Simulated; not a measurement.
Could TiCo3 exist in this structure?

Plane-wave DFT with scalar-relativistic PAW potentials. The crystal relaxes under PBE to Pm-3m with a = 3.605 Å, 11.71 Å³/atom. Collinear spin; the largest site moment is 1.11 μB.

```cif
data_structure
_symmetry_space_group_name_H-M 'Pm-3m'
_symmetry_Int_Tables_number 221
_cell_length_a 3.6047
_cell_length_b 3.6047
_cell_length_c 3.6047
_cell_angle_alpha 90.000
_cell_angle_beta 90.000
_cell_angle_gamma 90.000
_cell_volume 46.84
loop_
_atom_site_label
_atom_site_type_symbol
_atom_site_symmetry_multiplicity
_atom_site_Wyckoff_symbol
_atom_site_fract_x
_atom_site_fract_y
_atom_site_fract_z
_atom_site_occupancy
Ti1 Ti 1 a 0.00000 0.00000 0.00000 1
Co1 Co 3 c 0.00000 0.50000 0.50000 1
```

Question: Test it against the elements, against displacements at the zone centre and against strain.

Answer:
- Energy over the elements: -0.261 eV/atom (PBE, standard states in the same functional, gases uncorrected)
- Optical modes at Γ: all 9 real, 205 to 293 cm⁻¹ (PBEsol, no gap at this level, so no LO-TO term)
- Least eigenvalue of the elastic tensor: 152 GPa (LDA, smearing 0.15 eV on a cell relaxed with it; where the run has no gap this value hangs on mesh and smearing)

It passes all three tests. So it is a local minimum against everything tried and bound against the elements. Modes at other wave vectors, other structures and decomposition into other compounds weren't tested here. The modes and the tensor belong to cells relaxed at their own level (10.67 Å³/atom for the tensor), not to the cell shown; modes and shear constants soften as a cell grows, so the larger cell shown may fail a test that the smaller one passes.

Timing: 9 timed runs behind this took 5 s to 2.4 min of wall time each (median 40 s), on 1 to 4 threads of various AMD EPYC and Intel Xeon processors (where recorded). For example: PBE cell relaxation (4 atoms), 2.1 min on one thread; LDA elastic-constant run (4 atoms), 2.2 min on 2 threads; PBEsol phonon run, 2.4 min on 2 threads. Each time covers all that its run computed. Some hosts were shared, so the times are rough. The program was a development build.
